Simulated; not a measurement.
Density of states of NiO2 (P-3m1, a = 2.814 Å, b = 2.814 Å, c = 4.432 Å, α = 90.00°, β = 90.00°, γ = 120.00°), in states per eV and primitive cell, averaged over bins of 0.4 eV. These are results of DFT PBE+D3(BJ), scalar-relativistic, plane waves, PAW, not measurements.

Settings: cutoff 420 eV, Γ-centred mesh 12×12×6 on the computed 3-atom cell, Gaussian smearing of 0.02 eV; no spin polarisation.

The cell is relaxed at this level. The states (both spins) are summed by tetrahedra on a 18×18×9 mesh at the self-consistent density. Energies are bin centres; the table starts no lower than −8 eV and ends at 6 eV, or lower where the solved bands end.

The gap is 0.91 eV at this level, with the zero inside it.

```csv
E − E_F (eV),total,O 2p,Ni 3d,O 2s,Ni 4s
-6.95,0.70,0.45,0.18,0.01,0.05
-6.55,1.40,0.89,0.40,0.02,0.07
-6.15,3.28,1.95,1.21,0.04,0.05
-5.75,3.72,2.02,1.61,0.04,0.03
-5.35,2.97,1.69,1.12,0.09,0.05
-4.95,2.60,1.66,0.77,0.08,0.08
-4.55,1.06,0.66,0.36,0.01,0.02
-4.15,4.20,2.30,1.71,0.11,0.04
-3.75,2.66,1.44,1.12,0.06,0.01
-3.35,1.75,0.99,0.73,0.01,0.01
-2.95,1.22,0.66,0.54,0.01,0.00
-2.55,1.50,0.97,0.50,0.02,0.00
-2.15,4.34,1.14,3.12,0.03,0.03
-1.75,4.83,1.99,2.71,0.06,0.04
-1.35,4.65,2.32,2.24,0.03,0.02
-0.95,2.98,1.50,1.44,0.02,0.01
-0.55,1.15,0.63,0.50,0.01,0.01
-0.15,0.00,0.00,0.00,0.00,0.00
0.25,0.00,0.00,0.00,0.00,0.00
0.65,1.16,0.56,0.55,0.04,0.00
1.05,4.60,2.46,1.99,0.11,0.00
1.45,3.83,2.23,1.56,0.02,0.00
1.85,0.41,0.25,0.16,0.00,0.00
2.25,0.00,0.00,0.00,0.00,0.00
2.65,0.00,0.00,0.00,0.00,0.00
3.05,0.00,0.00,0.00,0.00,0.00
3.45,0.00,0.00,0.00,0.00,0.00
3.85,0.00,0.00,0.00,0.00,0.00
4.25,0.00,0.00,0.00,0.00,0.00
4.65,0.00,0.00,0.00,0.00,0.00
5.05,0.00,0.00,0.00,0.00,0.00
5.45,0.00,0.00,0.00,0.00,0.00
```

The columns after the total are the Löwdin projections on the occupied valence shells of the potentials. The rest of the total lies in shells that are empty in the free atom, which aren't projected, and between the atoms.

A ferromagnetic start lost its moments in a first run, so spin was left out; other magnetic orders weren't tried.

Whether NiO2 exists in this form wasn't checked.

A run of the PBE+D3(BJ) single point behind this (3 atoms in its input) needed 67 s on one thread of Intel Xeon at 2.5 GHz (Skylake/Cascade Lake), with a peak memory of 0.4 GiB. Command: `dft run input.yaml --threads 1 --pin off --max-ram 2560MiB --backend cpu --events-out ev --progress --plain --runs-dir out`. The host was shared with other jobs. The program was a development build.
